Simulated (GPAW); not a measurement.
Runs of GPAW 26.7.0 on AlCo. The structure is cubic, space group Pm-3m (No. 221). The conventional cell has a = 2.819 Å, b = 2.819 Å, c = 2.819 Å, α = 90.00°, β = 90.00°, γ = 90.00°. Co (site symmetry m-3m) has 8 Al at 2.44 Å as nearest neighbours. Around Al (site symmetry m-3m) lie 8 Co at 2.44 Å. The cell is a database's computed one.

```csv
U,pressure (GPa),moment (μB)
Co d U = 2 eV,0.2,0.06
Co d U = 3 eV,0.9,0.24
Co d U = 4 eV,5.9,(a)
Co d U = 8 eV,32.7,1.59
Co d U = 6 eV,(b),1.41
```

Alike in all rows: task band structure; level PBEsol+U; potentials or basis PAW data sets generated in the run's folder for this functional, pw; spin collinear, ferromagnetic start; cell as given; k mesh 9 × 9 × 9; cutoff (eV) 600; smearing fermi-dirac 0.05 eV.

Q: Estimate the missing entries.

A: (a) 0.62; (b) 25.8.

Caveats: the U is typed as a test and isn't derived for this compound; the pressure on the cell as given is tens of GPa (some runs).

Cost: 5 timed runs behind this (PBEsol+U band structure; inputs of 2 atoms) needed 42 to 51 s of wall time each (median 45 s), on one thread of Arm Neoverse V1. The hosts were shared with other jobs, which can slow a run.
